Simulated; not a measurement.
# Al2Ru: computed properties

Theory: DFT PBE, scalar-relativistic, plane waves, PAW.

Settings: cutoff 420 eV, Γ-centred mesh 18×18×18 on the computed 3-atom cell, Gaussian smearing of 0.10 eV; no spin polarisation.

The structure is relaxed at this level of theory with its symmetry kept. Whether it is the stable form of this composition wasn't checked.

```
Al Ru
1.0
    -1.57486    1.57486    4.23724
     1.57486   -1.57486    4.23724
     1.57486    1.57486   -4.23724
Al Ru
2 1
Direct
  0.65936 0.65936 0.00000
  0.34064 0.34064 0.00000
  0.00000 0.00000 0.00000
```

Formation energy from the elements' standard states (uncorrected)?

-0.660 eV/atom.

Density of states at the Fermi level?

0.09 states/eV per cell (so small that it hangs on the mesh: a semimetal, or crossings between mesh points).

Löwdin character within 0.5 eV of the Fermi level?

Ru 4d 65 %, Al 3p 28 %.

Bader charges (e)?

Al (2 in the cell) 1.42, Ru (1 in the cell) -2.83.

Time and hardware: 3 timed runs behind this took 1.9 to 73 s of wall time each, on 1 to 4 threads of Arm Neoverse V2 (where recorded). Of these: PBE single point, 73 s on one thread. Some hosts were shared, and the program was a development build.
